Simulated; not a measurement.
# SnS (Fm-3m): a series of runs, part 2 of 2

Earlier steps stand in the parts before.

### Step 3. Relaxation of cell and atoms, BLYP

input.yaml

```yaml
crystal:
  lattice:
    - [0.0, 2.9, 2.9]
    - [2.9, 0.0, 2.9]
    - [2.9, 2.9, 0.0]
  atoms:
    - { symbol: Sn, position: [0.5, 0.5, 0.5] }
    - { symbol: S, position: [0.0, 0.0, 0.0] }
hamiltonian:
  xc: blyp
  pseudopotentials: { kind: paw }
kpoints:
  mp_grid: { grid: [8, 8, 8] }
scf:
  occupations: { method: fermi_dirac, width: 0.05 }
output:
  forces: true
  stress: true
  eigenvalues: true
relax:
  f_tol: 0.01
  max_steps: 40
  cell: { stress_tol: 0.05 }
```

Potentials or basis: built-in PAW.

Started as:

```bash
dft run input.yaml --threads 2 --pin off --max-ram 5632MiB --backend cpu --events-out ev --progress --plain --runs-dir out
```

It took 4.4 s on 2 threads of Arm Neoverse V1, shared host; peak memory 0.32 GiB.

The run converged. Its results:

```yaml
Free_energy: -6948.0781 eV
Relaxed_volume: 26.93 Å³/atom
Relaxed_cell: a = 4.239 Å, b = 4.239 Å, c = 4.239 Å, α = 60.00°, β = 60.00°, γ = 60.00°
Space_group_after_relaxing_to_0.05_Å: Fm-3m (No. 225)
Energy_gained_by_relaxing: 40.5 meV/atom
Ionic_steps: 5
Pressure_after_relaxing: 0.0 GPa
Band_gap_on_the_k_mesh: 0.00 eV, direct
```

Step by step:
```
step  energy change (eV)  largest force (eV/Å)  volume (Å³)
   1              0.0000                0.0000        48.78
   2             -0.0643                0.0000        56.43
   3             -0.0800                0.0000        54.26
   4             -0.0804                0.0000        53.85
   5             -0.0810                0.0000        53.85
```

Final structure:
```cif
data_structure
_symmetry_space_group_name_H-M 'P 1'
_symmetry_Int_Tables_number 1
_cell_length_a 4.2388
_cell_length_b 4.2388
_cell_length_c 4.2388
_cell_angle_alpha 60.000
_cell_angle_beta 60.000
_cell_angle_gamma 60.000
_cell_volume 53.85
loop_
_atom_site_label
_atom_site_type_symbol
_atom_site_fract_x
_atom_site_fract_y
_atom_site_fract_z
_atom_site_occupancy
Sn1 Sn 0.50000 0.50000 0.50000 1
S1 S 0.00000 0.00000 0.00000 1
```

Levels at points of the mesh, in eV from the valence-band top:
```tsv
k point	band 7	band 8	band 9	band 10	band 11	band 12	band 13	band 14
(0.00, 0.00, 0.00)	-5.46	-2.44	-2.44	-2.44	4.08	4.08	4.08	6.12
(0.00, 0.00, -0.50)	-8.01	-2.22	-2.22	0.00	0.00	1.29	1.29	8.23
(0.00, -0.50, -0.50)	-6.22	-5.24	-3.63	-3.63	3.50	4.64	4.64	4.80
```

Caveat: the plane-wave basis is chosen anew once the cell has moved, so the energies of steps on either side of that aren't comparable; spin-orbit coupling is left out, which moves the levels of the heavy elements; the volume moved by +10 % from the deposited cell, more than functionals usually miss; the PAW data sets come from PBE, with cores solved anew for the run's functional, which leaves a small shift of forces and pressure.

### Step 4. Single point, PBE

input.yaml

```yaml
crystal:
  lattice:
    - [0.0, 2.9, 2.9]
    - [2.9, 0.0, 2.9]
    - [2.9, 2.9, 0.0]
  atoms:
    - { symbol: Sn, position: [0.5, 0.5, 0.5] }
    - { symbol: S, position: [0.0, 0.0, 0.0] }
hamiltonian:
  xc: pbe
  pseudopotentials: { kind: paw }
kpoints:
  mp_grid: { grid: [8, 8, 8] }
scf:
  occupations: { method: gaussian, width: 0.012 }
output:
  forces: true
  stress: true
  eigenvalues: true
```

Potentials or basis: built-in PAW.

Started as:

```bash
dft run input.yaml --threads 2 --pin off --max-ram 5632MiB --backend cpu --events-out ev --progress --plain --runs-dir out
```

What it wrote:

```text
Warning: RAYON_NUM_THREADS=2 ignored (pool sized by the plan → 2); use --threads N
Engine: dft, aarch64-unknown-linux-gnu
Pseudopotentials: kind: paw
Pseudopotential: Sn, paw, valence charge 14, recommended cutoff 420 eV (normal), Sn.paw
Pseudopotential: S, paw, valence charge 6, recommended cutoff 420 eV (normal), S.paw
Functional definition: PBE
  parameter kappa = 0.804
  parameter beta = 0.06672455060314922
  exchange = pbe_x(kappa = kappa, mu = beta*pi^2/3)
  correlation = pbe_c(beta = beta)
Crystal: 2 atoms, lattice volume = 48.778 Å³
Basis set: ecut = 420 eV, 941 PW (Γ), exchange–correlation on 60×60×60 points (8 copies of the dense FFT grid, shifted against one another)
Bands: 14, of which v1, the nominal top of the filled ones, is band 10 counted from 1 (9 counted from 0)
Symmetry: 48 space group operations
Space group: Fm-3m (ITA 225), of the structure as read, at distance tolerance 3.7e-5 Å
k-points: 29 of 512
Non-local potential: Sn, projectors of the file, l = 0: 2, l = 1: 2, l = 2: 2, l = 3: 2
Non-local potential: S, projectors of the file, l = 0: 2, l = 1: 2, l = 2: 2
PAW form: soft (Blöchl's): semilocal exchange-correlation on the pseudo side does not see the compensation charge
PAW one-centre angular grid: Sn, 590 points (default); XC on 64 Gauss nodes
PAW one-centre angular grid: S, 110 points (default); XC on 64 Gauss nodes
Initial density: superposition of atomic densities (neutral atoms: chi_scale 0, normalization atom), corrected by the library's trained network
Initial wavefunctions: pseudopotential atomic-orbital guess
Functional: x = pbe(κ = 0.804, μ = 0.2195149727645171), c = pbe(β = 0.06672455060314922)
SCF iter   1: F=—  HF=-6927.098956 eV  |F-HF|=—  |Δ(HF+E_count)|=         —  Δρ=5.27e-4  dr2=8.70e-5  ethr=1.77e-3  ⟨swp⟩=6.1  Hψ=2444  notcnv=0
preconditioner: auto → none  [insulator: Δε(μ)=0.633 eV  Ē_g=17.586 eV  σ=0.012 eV  W_gap=1.00  n_scr=14 (ndim 8)  ℏωp=23.8 eV  f_vac=0.000  D(μ)=0.00/eV (n_scr^D=0)  ε∞_Penn≈2.8]
SCF iter   2: F=—  HF=-6927.097654 eV  |F-HF|=—  |Δ(HF+E_count)|=   1.30e-3  Δρ=3.85e-4  dr2=6.06e-5  ethr=4.35e-7  ⟨swp⟩=3.0  Hψ=1090  notcnv=0
SCF iter   3: F=—  HF=-6927.097662 eV  |F-HF|=—  |Δ(HF+E_count)|=   8.60e-6  Δρ=1.62e-4  dr2=1.02e-5  ethr=3.03e-7  ⟨swp⟩=2.0  Hψ=659  notcnv=0
SCF iter   4: F=—  HF=-6927.097677 eV  |F-HF|=—  |Δ(HF+E_count)|=   1.50e-5  Δρ=5.94e-5  dr2=1.72e-6  ethr=5.10e-8  ⟨swp⟩=2.0  Hψ=696  notcnv=0
SCF iter   5: F=—  HF=-6927.097676 eV  |F-HF|=—  |Δ(HF+E_count)|=   1.07e-6  Δρ=1.75e-5  dr2=1.67e-7  ethr=8.61e-9  ⟨swp⟩=2.1  Hψ=606  notcnv=0
SCF iter   6: F=-6927.097676 eV  HF=-6927.097676 eV  |F-HF|=2.50e-8  |Δ(HF+E_count)|=   1.02e-7  Δρ=5.97e-6  dr2=1.98e-8  ethr=5.00e-10  ⟨swp⟩=4.2  Hψ=1258  notcnv=0
SCF 1 converged in 6 iterations: F = -6927.097676 eV  dr2 = 1.98e-8
SCF converged after 6 iterations
Free energy (F): -6927.097676 eV
Harris-Foulkes:  -6927.097676 eV  (|F-HF|=2.50e-8)
Internal energy: -6927.097676 eV  (E = F + TS)
E sigma→0 (E₀):  -6927.097676 eV
Fermi energy:    8.998511 eV
--- Per-component energies (eV) ---
  E_band       = -100.815758
  E_kinetic    = 291.125558
  E_local      = -1056.373869  (includes V_loc(G=0)·N_el)
  E_nonlocal   = -4.355763
  E_hartree    = 603.190390
  E_xc         = -480.567719
  E_vxc        = -184.141576  (∫ρ·V_xc dr)
  E_paw        = -4732.448429  (= ΣΔE_a)
  E_vpaw       = -353.444059  (= ΣTr[D̂ρ^β])
  E_aug_tail   = 0.000001  (compensation charges beyond the density's cutoff)
  E_ewald      = -1547.667846
  E_smearing   = -0.000000  (= −TS)
  E_closure    = -0.000000  (closes the sum)
  Σ components = -6927.097676   (vs F -6927.097676, Δ=0.00e0)
--- Forces (eV/Å), atoms counted from 1 ---
  atom   1  Sn     0.00000000    -0.00000000    -0.00000000
  atom   2  S     -0.00000000     0.00000000     0.00000000
  max |Σ_I F_I| component: 3.02e-29 eV/Å
--- Stress (GPa, compression-positive) ---
        1.301193       0.000000       0.000000
        0.000000       1.301193      -0.000000
        0.000000       0.000000       1.301193
  P = ⅓ Tr σ = 1.3012 GPa (13.012 kbar)
--- Band table (eV; the first three rows and the last of 29) ---
  k-point 0: bands = ["-12.9798", "-12.9798", "-12.9798", "-12.9711", "-12.9711", "-5.3480", "3.8504", "6.0701", "6.0701", "6.0701", "13.4961", "13.4961", "13.4961", "14.6020"]
  k-point 1: bands = ["-12.9793", "-12.9783", "-12.9783", "-12.9713", "-12.9713", "-5.2222", "3.1242", "6.0885", "6.0885", "6.6781", "12.4080", "12.6123", "12.6123", "14.7853"]
  k-point 2: bands = ["-12.9793", "-12.9793", "-12.9781", "-12.9672", "-12.9672", "-4.8794", "1.8925", "6.1488", "6.1488", "7.5784", "10.9726", "11.3565", "11.3565", "15.0981"]
  k-point 28: bands = ["-12.9977", "-12.9720", "-12.9720", "-12.9688", "-12.9535", "-3.8645", "1.7168", "3.6050", "3.6050", "7.6000", "10.4288", "13.1008", "13.1008", "16.3269"]
```

Run time: 0.83 s. Hardware: 2 threads of Arm Neoverse V1, shared host; peak memory 0.3 GiB.

Results:

```yaml
Free_energy: -6927.0977 eV
Pressure: 1.3 GPa
Band_gap_on_the_k_mesh: 0.63 eV, direct
```

Caveat: spin-orbit coupling is left out, which moves the levels of the heavy elements.

### Step 5. Summary

| task | level | cell | smearing | gap on the mesh (eV) | pressure (GPa) | relaxed volume (Å³/atom) |
| --- | --- | --- | --- | --- | --- | --- |
| relaxation of cell and atoms | revPBE | relaxed | fermi-dirac 0.05 eV | 0.37 | 0.0 | 25.57 |
| relaxation of cell and atoms | BLYP | relaxed | fermi-dirac 0.05 eV | 0.00 | 0.0 | 26.93 |
| single point | PBE | as given | gaussian 0.012 eV | 0.63 | 1.3 | - |

Alike in all rows: potentials or basis built-in PAW; no spin polarisation; k mesh 8 × 8 × 8; cutoff (eV) 420.

Caveats: spin-orbit coupling is left out, which moves the levels of the heavy elements; the plane-wave basis is chosen anew once the cell has moved, so the energies of steps on either side of that aren't comparable (some runs); the PAW data sets come from PBE, with cores solved anew for the run's functional, which leaves a small shift of forces and pressure (some runs); the volume moved by +10 % from the deposited cell, more than functionals usually miss (some runs).

Absolute energies hang on the potentials; compare differences alone.
